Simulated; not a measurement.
# TiSi (Amm2): single point with revPBE

Aim: the single point of TiSi with revPBE.

All numbers are computed with an electronic-structure code; they aren't measurements. Logs are shortened: lines on timing, memory, paths and dates and some standing lists are left out, and cuts for length are marked.

### Step 1. Starting point

The structure is orthorhombic, space group Amm2 (No. 38). The conventional cell has a = 3.799 Å, b = 3.613 Å, c = 4.279 Å, α = 90.00°, β = 90.00°, γ = 90.00°. Ti (site symmetry mm2) has 8 Si at 2.62 to 2.90 Å and 4 Ti at 2.80 Å as nearest neighbours. Si (site symmetry mm2) has 8 Ti at 2.62 to 2.90 Å and 4 Si at 2.80 Å as nearest neighbours.

The cell comes from a database or a generator and needn't be the stable form of this composition.

### Step 2. Single point, revPBE

input.yaml

```yaml
crystal:
  lattice:
    - [3.798949, 0.0, 0.0]
    - [0.0, 1.806697, 2.139481]
    - [0.0, -1.806697, 2.139481]
  atoms:
    - { symbol: Ti, position: [0.0, 0.044836, 0.044836] }
    - { symbol: Si, position: [0.5, 0.556664, 0.556664] }
kpoints:
  mp_grid: { grid: [7, 10, 10] }
scf:
  occupations: { method: gaussian, width: 0.05 }
hamiltonian:
  xc: revpbe
  pseudopotentials: { kind: all_electron, lapw: { basis_error: 0.001 } }
output:
  forces: true
  stress: true
  eigenvalues: true
```

Potentials or basis: all-electron LAPW, scalar-relativistic.

Started as:

```sh
dft run input.yaml --threads 1 --pin off --max-ram 3072MiB --backend cpu --events-out ev --progress --plain --runs-dir out
```

What it wrote:

```text
Warning: RAYON_NUM_THREADS=1 ignored (pool sized by the plan → 1); use --threads N
LAPW: plane waves up to 7.906 Å⁻¹, error target 1.0e-3 eV per atom; small_component_spin mean_spin; Si in spheres of 1.222 Å, 12 of its electrons in bands, Dirac shells []; Ti in spheres of 1.400 Å, 12 of its electrons in bands, Dirac shells [] (how accurate: hamiltonian.pseudopotentials.lapw.basis_error, Limitations)
Engine: dft, aarch64-unknown-linux-gnu
Pseudopotentials: kind: all_electron
Pseudopotential: Ti, LAPW, valence charge 12, lapw/all_electron/scalar/gaussian/Ti, Koelling and Harmon's equation, gaussian nucleus
Pseudopotential: Si, LAPW, valence charge 12, lapw/all_electron/scalar/gaussian/Si, Koelling and Harmon's equation, gaussian nucleus
Functional definition: revPBE
  parameter kappa = 1.245
  parameter beta = 0.06672455060314922
  exchange = pbe_x(kappa = kappa, mu = beta*pi^2/3)
  correlation = pbe_c(beta = beta)
Crystal: 2 atoms, lattice volume = 29.369 Å³
Basis set: ecut = 238.11565969655922 eV, 253 PW (Γ), exchange–correlation at level 2
Bands: 16, of which v1, the nominal top of the filled ones, is band 12 counted from 1 (11 counted from 0)
Symmetry: 4 space group operations
Space group: Amm2 (ITA 38), of the structure as read, at distance tolerance 3.1e-5 Å
k-points: 124 of 700 (time reversal used)
Non-local potential: Ti, projectors of the file, none
Non-local potential: Si, projectors of the file, none
Initial density: superposition of atomic densities (chi_scale 0.1, normalization cell, long waves kept (reshape's long-wave potential 0.00 eV rms))
Initial wavefunctions: plane waves of lowest kinetic energy (no species holds an atomic orbital)
Functional: x = revpbe(κ = 1.245, μ = 0.2195149727645171), c = pbe(β = 0.06672455060314922)
iter 1 solved again at ethr=7.09e-4 eV; its pass at ethr=1.00e-1 eV (dr2=1.70e-1 eV) is discarded
SCF iter   1: F=—  HF=-31132.118752 eV  |F-HF|=—  |Δ(HF+E_count)|=         —  Δρ=2.36e-2  dr2=1.70e-1  ethr=7.09e-4  ⟨swp⟩=2.7  Hψ=14036  notcnv=0
preconditioner: auto → none  [metal: Δε(μ)=0.035 eV  Ē_g=6.357 eV  σ=0.050 eV  W_gap=0.38  n_scr=6 (ndim 8)  ℏωp=19.4 eV  f_vac=0.000  D(μ)=1.05/eV (n_scr^D=6)  sad-step TF]
SCF iter   2: F=—  HF=-31132.027033 eV  |F-HF|=—  |Δ(HF+E_count)|=   9.17e-2  Δρ=1.74e-2  dr2=2.11e-1  ethr=7.09e-4  ⟨swp⟩=2.5  Hψ=6307  notcnv=0
SCF iter   3: F=—  HF=-31132.007401 eV  |F-HF|=—  |Δ(HF+E_count)|=   1.96e-2  Δρ=1.36e-2  dr2=1.06e-1  ethr=7.09e-4  ⟨swp⟩=3.0  Hψ=6871  notcnv=0
iter 4 solved again at ethr=1.23e-5 eV; its pass at ethr=4.40e-4 eV (dr2=2.95e-3 eV) is discarded
SCF iter   4: F=—  HF=-31131.962915 eV  |F-HF|=—  |Δ(HF+E_count)|=   4.45e-2  Δρ=3.34e-3  dr2=2.94e-3  ethr=1.23e-5  ⟨swp⟩=2.0  Hψ=10184  notcnv=0
SCF iter   5: F=—  HF=-31131.963290 eV  |F-HF|=—  |Δ(HF+E_count)|=         —  Δρ=3.22e-4  dr2=6.96e-5  ethr=1.22e-5  ⟨swp⟩=2.0  Hψ=5714  notcnv=0
the basis was enlarged: its passes take 782.2 KiB over the memory plan, 1 of 1 planned eigensolver slots
SCF iter   6: F=—  HF=-31131.963255 eV  |F-HF|=—  |Δ(HF+E_count)|=   3.49e-5  Δρ=4.19e-5  dr2=3.94e-7  ethr=2.90e-7  ⟨swp⟩=2.2  Hψ=5750  notcnv=0
SCF iter   7: F=-31131.963255 eV  HF=-31131.963255 eV  |F-HF|=8.67e-8  |Δ(HF+E_count)|=   3.31e-7  Δρ=1.04e-5  dr2=6.35e-8  ethr=1.64e-9  ⟨swp⟩=3.0  Hψ=6184  notcnv=0
SCF 1 converged in 7 iterations: F = -31131.963255 eV  dr2 = 6.35e-8
SCF converged after 7 iterations
Free energy (F): -31131.963255 eV
Harris-Foulkes:  -31131.963255 eV  (|F-HF|=8.67e-8)
Internal energy: -31131.961829 eV  (E = F + TS)
E sigma→0 (E₀):  -31131.962542 eV
Entropy (-TS):   -0.001426 eV (-0.713 meV/atom)
Fermi energy:    14.404909 eV
--- Per-component energies (eV) ---
  E_band       = -805.963415
  E_kinetic    = 31379.094505
  E_xc         = -1723.885684
  E_electrostatic = -60787.170650  (all electrons and nuclei)
  E_smearing   = -0.001426  (= −TS)
  E_closure    = 0.000000  (closes the sum)
  E_atoms      = -31119.407934  (free atoms, spherical and without spin; not in F)
  Σ components = -31131.963255   (vs F -31131.963255, Δ=0.00e0)
  Basis errors (estimates in eV, not in F): energy 1.3e-4 per atom: plane waves 8.7e-5 (4.5e-5 summed), levels above the bands 0.0e0, relativity 7.4e-9, radial functions 4.6e-5, core shells 6.5e-8; eigenvalues (radial functions only) 1.5e-6; not estimated: angular momenta, meshes, grids; target (lapw.basis_error) 1.0e-3; muffin-tin radii Si 1.222 Å, Ti 1.400 Å
--- Forces (eV/Å), atoms counted from 1 ---
  atom   1  Ti    -0.00000000     0.00000000     0.04854989
  atom   2  Si     0.00000000    -0.00000000    -0.04854262
  max |Σ_I F_I| component: 7.27e-6 eV/Å
--- Stress (GPa, compression-positive) ---
        2.708702      -0.000000      -0.000000
       -0.000000       2.327146       0.000000
       -0.000000       0.000000       0.852484
  P = ⅓ Tr σ = 1.9628 GPa (19.628 kbar)
--- Band table (eV; the first three rows and the last of 124) ---
  k-point 0: bands = ["-119.8702", "-75.8057", "-75.7669", "-75.7198", "-42.3344", "-18.6991", "-18.2990", "-18.1898", "2.7713", "12.0882", "12.8182", "13.3729", "16.0842", "16.8217", "17.2909", "19.5961"]
  k-point 1: bands = ["-119.8702", "-75.8059", "-75.7670", "-75.7198", "-42.3281", "-18.6926", "-18.3281", "-18.2098", "2.9715", "12.2397", "12.6779", "13.3530", "16.2737", "16.8583", "17.0719", "18.5242"]
  k-point 2: bands = ["-119.8701", "-75.8063", "-75.7673", "-75.7198", "-42.3115", "-18.6756", "-18.4424", "-18.2228", "3.5619", "12.3503", "12.4761", "13.0627", "16.5829", "16.6880", "17.0556", "17.1642"]
  k-point 123: bands = ["-119.8697", "-75.8091", "-75.7691", "-75.7194", "-42.2057", "-18.7269", "-18.6476", "-18.5982", "9.6161", "10.3079", "11.2357", "11.6833", "16.0950", "16.5664", "17.7773", "18.5335"]
```

It took 23 s on 1 thread of Arm Neoverse V2, shared host; peak memory 0.34 GiB.

What came out:

* Free energy: -31131.9633 eV
* Pressure: 2.0 GPa
* Largest force: 0.049 eV/Å
* Band gap on the k mesh: none (metal or under the smearing width)

Forces in eV/Å, atoms in the order of the input:
```
Ti   0.000  0.000  0.049
Si   0.000  0.000 -0.049
```

Stress tensor (GPa, compression positive):
```
2.71 0.00 0.00
0.00 2.33 0.00
0.00 0.00 0.85
```
